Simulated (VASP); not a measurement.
Crystal: Sr3SnO.

```
Sn Sr O
1.0
     5.12000    0.00000    0.00000
     0.00000    5.12000    0.00000
     0.00000    0.00000    5.12000
Sn Sr O
1 3 1
Direct
  0.00000 0.00000 0.00000
  0.50000 0.50000 0.00000
  0.50000 0.00000 0.50000
  0.00000 0.50000 0.50000
  0.50000 0.50000 0.50000
```

* Program: VASP 6.6.1
* Task: relaxation of cell and atoms
* Functional: PBE
* Potentials or basis: VASP PAW PBE potentials, release 64 (Sn_d, Sr_sv, O)
* Cutoff: 600 eV
* k mesh: 5 × 5 × 5
* Occupations: fermi-dirac, width 0.05 eV
* Spin: no spin polarisation

At the start: pressure 1.6 GPa; volume 26.84 Å³/atom.

Where does the relaxation end?

Over 3 steps the energy falls by 4.6 meV/atom and the volume is 27.78 Å³/atom (+3.5 %); space group Pm-3m (No. 221, to 0.05 Å).

The path:
```csv
step,energy change (eV),largest force (eV/Å),pressure (GPa),volume (Å³)
1,0.0000,0.0000,1.63,134.22
2,-0.0227,0.0000,-0.21,139.60
3,-0.0232,0.0000,0.00,138.91
```

Final structure:
```cif
data_structure
_symmetry_space_group_name_H-M 'P 1'
_symmetry_Int_Tables_number 1
_cell_length_a 5.1789
_cell_length_b 5.1789
_cell_length_c 5.1789
_cell_angle_alpha 90.000
_cell_angle_beta 90.000
_cell_angle_gamma 90.000
_cell_volume 138.91
loop_
_atom_site_label
_atom_site_type_symbol
_atom_site_fract_x
_atom_site_fract_y
_atom_site_fract_z
_atom_site_occupancy
Sn1 Sn 0.00000 0.00000 0.00000 1
Sr1 Sr 0.50000 0.50000 0.00000 1
Sr2 Sr 0.50000 0.00000 0.50000 1
Sr3 Sr 0.00000 0.50000 0.50000 1
O1 O 0.50000 0.50000 0.50000 1
```

Timing: the PBE cell relaxation behind this (5 atoms in its input) took 2.2 min (wall time) on one MPI rank of Intel Xeon Platinum 8488C (Sapphire Rapids). Command: `mpirun -np 1 vasp_std > vasp.out`. The host was shared with other jobs, which can slow a run.
